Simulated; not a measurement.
Debugging a ranking of polymorphs by energy of 2 structures of KCl (the DFT code, driven from Python).

`polymorphs_kcl.py`:
```python
"""Relative energies of KCl phases, at the given cells."""

import warnings

import dft
import numpy as np
import pandas as pd

PHASES = {
    "Fm-3m": (
        [(0.0, 3.14647, 3.14647), (3.14647, 0.0, 3.14647), (3.14647, 3.14647, 0.0)],
        [
            ("K", (0.0, 0.0, 0.0)),
            ("Cl", (0.5, 0.5, 0.5)),
        ],
    ),
    "Pm-3m": (
        [(3.839196, 0.0, 0.0), (0.0, 3.839196, 0.0), (0.0, 0.0, 3.839196)],
        [
            ("K", (0.0, 0.0, 0.0)),
            ("Cl", (0.5, 0.5, 0.5)),
        ],
    ),
}


def build(vectors, sites):
    crystal = dft.Crystal(lattice=dft.Lattice.of(vectors))
    for symbol, position in sites:
        crystal = crystal.atom(symbol, position)
    return crystal


def compute(name, crystal):
    calc = (
        crystal.calculation()
        .scf(tolerance=1e-10)
        .basis(34 * dft.Ry)
        .functional("lda")
        .kpoints(spacing=0.3)
        .occupations("cold", width=0.01)
        .stress()
        .band_table()
    )
    return calc.run(nproc=4)


def volume_per_atom(outcome):
    return abs(np.linalg.det(outcome.lattice.cell_ang)) / len(outcome.lattice.sites)


def pressure_gpa(outcome):
    return float(np.trace(outcome.report["stress_gpa"]) / 3)


def gap_ev(outcome):
    # nan where the run reports no band edges: a metal, overlapping bands, or a gap that is small against the smearing
    edges = outcome.report.get("band_edges_ev")
    return edges[1] - edges[0] if edges else float("nan")


def main() -> None:
    warnings.simplefilter("ignore")

    phases = {name: build(*cell) for name, cell in PHASES.items()}

    done = {}
    for name, crystal in phases.items():
        try:
            done[name] = compute(name, crystal)
        except dft.NonConvergedError as error:
            print(name, "did not converge:", str(error)[:120])

    energy = {name: o.report["energy_sigma0_ev"] / len(o.lattice.sites) for name, o in done.items()}
    lowest = min(energy.values())
    rows = [(name, len(o.lattice.sites), 1000 * (energy[name] - lowest), volume_per_atom(o), pressure_gpa(o), gap_ev(o)) for name, o in done.items()]
    rows.sort(key=lambda row: row[2])
    print(pd.DataFrame(rows, columns=["phase", "atoms", "dE (meV/atom)", "V (A^3/atom)", "P (GPa)", "gap (eV)"]).round(4).to_string(index=False))
    print("lowest in energy:", rows[0][0])


if __name__ == "__main__":
    main()
```

Running `python polymorphs_kcl.py` prints:
```text
Traceback (most recent call last):
  File "polymorphs_kcl.py", line 83, in <module>
    main()
    ~~~~^^
  File "polymorphs_kcl.py", line 70, in main
    done[name] = compute(name, crystal)
                 ~~~~~~~^^^^^^^^^^^^^^^
  File "polymorphs_kcl.py", line 45, in compute
    return calc.run(nproc=4)
           ~~~~~~~~^^^^^^^^^
TypeError: Calculation.run() got an unexpected keyword argument 'nproc'
```

Find the fault and give the corrected script.

The fault: run() has no such keyword. The correction:

```diff
--- before
+++ after
@@ -44,3 +44,3 @@
     )
-    return calc.run(nproc=4)
+    return calc.run()
```

The mended script runs so:

```console
$ python polymorphs_kcl.py
phase  atoms  dE (meV/atom)  V (A^3/atom)  P (GPa)  gap (eV)
Fm-3m      2         0.0000       31.1509  -1.9599    4.7430
Pm-3m      2        58.5849       28.2938  -3.1501    4.3625
lowest in energy: Fm-3m
```

Reading the output:
- Semilocal gaps usually lie well under measured ones.
- Pressure is positive in compression.
- The cells come from databases of deposited and of computed structures, and not all need be stable phases.
- Levels are Kohn-Sham eigenvalues on this mesh.
- The ranking holds among these structures alone, at zero temperature; the ground state may be another structure. Differences under 10 to 15 meV an atom lie within the error of mesh and functional.
- Wall time of the script: 2.9 s on 1 thread of Arm Neoverse V1, with other jobs on the host, peak memory 0.39 GiB.
